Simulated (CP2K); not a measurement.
# TiAu: band structure with PBEsol

Crystal: TiAu.

```
Au Ti
1.0
     3.25400    0.00000    0.00000
     0.00000    3.25400    0.00000
     0.00000    0.00000    3.25400
Au Ti
1 1
Cartesian
  0.0000 0.0000 0.0000
  1.6270 1.6270 1.6270
```

Measurements of this composition are mostly on another form, of space group No. 51.

```yaml
Program: CP2K 2026.2
Task: band structure
Functional: PBEsol
Potentials_or_basis: POTENTIAL_UZH Au GTH-PBE-q11, Ti GTH-PBE-q12; TZVP-MOLOPT-PBE-GTH basis
Density_cutoff: 6803 eV
k_mesh: 8 × 8 × 8
Occupations: fermi-dirac, width 0.1 eV
Spin: no spin polarisation
SCF_solver: diagonalisation with k points
Quickstep_method: GPW
EPS_DEFAULT: 1.0E-10
EPS_SCF: 1.0E-6
MAX_SCF: 100
SCF_GUESS: ATOMIC
k_points_reduced_by_the_point_group: yes
Mesh_centred_on_Gamma: yes
CHOLESKY: OFF
EPS_EIGVAL: 1.0E-7
MIXING_METHOD: BROYDEN_MIXING
MIXING_ALPHA: 0.4
NBUFFER: 8
NGRIDS: 4
Basis_sets: Au TZVP-MOLOPT-PBE-GTH-q11, Ti TZVP-MOLOPT-PBE-GTH-q12
Potentials: Au GTH-PBE-q11 of POTENTIAL_UZH, Ti GTH-PBE-q12 of POTENTIAL_UZH
ADDED_MOS: "[16]"
Points_a_segment_of_the_path_NPOINTS: 10
Bands_added_on_the_path: 6
REL_CUTOFF_Ry: 60 Ry
MIXING_BETA_1/bohr: 1.5 1/bohr
CUTOFF_of_the_grids: 500 Ry
```

| Property | Result |
| --- | --- |
| Pressure | -2.0 GPa |
| Band gap on the k mesh | none (metal or under the smearing width) |
| Mulliken charges | Au +0.05; Ti -0.05 e |

Levels at the corners of the path, in eV from the Fermi level:
```csv
point,band 8,band 9,band 10,band 11,band 12,band 13,band 14,band 15,band 16,band 17
Γ,-4.41,-4.41,-4.41,0.26,0.26,1.97,1.97,1.97,6.90,6.90
X,-4.80,-4.12,-3.97,-2.43,-0.79,0.26,0.26,1.45,2.59,13.10
M,-5.23,-3.40,-2.08,-0.34,-0.34,0.70,1.96,1.96,2.15,5.10
Γ,-4.41,-4.41,-4.41,0.26,0.26,1.97,1.97,1.97,6.90,6.90
R,-3.36,-3.36,-1.95,-1.95,-1.95,2.21,2.21,2.57,7.65,7.65
X,-4.80,-4.12,-3.97,-2.43,-0.79,0.26,0.26,1.45,2.59,13.10
M,-5.23,-3.40,-2.08,-0.34,-0.34,0.70,1.96,1.96,2.15,5.10
R,-3.36,-3.36,-1.95,-1.95,-1.95,2.21,2.21,2.57,7.65,7.65
```

It took 75 s on 1 thread of Arm Neoverse V2, with other jobs on the host, peak memory 0.4 GiB.

Caveat: Mulliken charges move with the basis; the potentials were made for another functional, which shifts forces and pressure; spin-orbit coupling is left out, which moves the levels of the heavy elements; the basis of atomic orbitals isn't converged, which shifts pressures, moduli and gaps.
